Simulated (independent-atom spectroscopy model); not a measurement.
# Ba₂LaAg₅S₆: microprobe k-ratios

Material: Ba₂LaAg₅S₆, density 5.788 g/cm³ (from a cell in the Crystallography Open Database). k-ratios are calculated against notional pure-element standards by Monte Carlo with 8000 tracks; absorption is included, secondary fluorescence is not, and H to Be give no line.

Beam 15 keV at normal incidence, take-off angle 40°.

| line | mass share (%) | k-ratio | k / mass fraction | escaping fraction | mean depth (nm) |
| --- | --- | --- | --- | --- | --- |
| Ba Lα | 24.0 | 0.202 | 0.84 | 0.87 | 250 |
| La Lα | 12.1 | 0.104 | 0.86 | 0.88 | 250 |
| Ag Lα | 47.1 | 0.431 | 0.92 | 0.83 | 280 |
| S Kα | 16.8 | 0.166 | 0.99 | 0.76 | 290 |

Run: 0.73 s of CPU time on 1 thread of Intel(R) Xeon(R) Processor @ 2.60GHz (shared host), peak memory 0.87 GiB. The time includes the standards where they had not yet been cached.
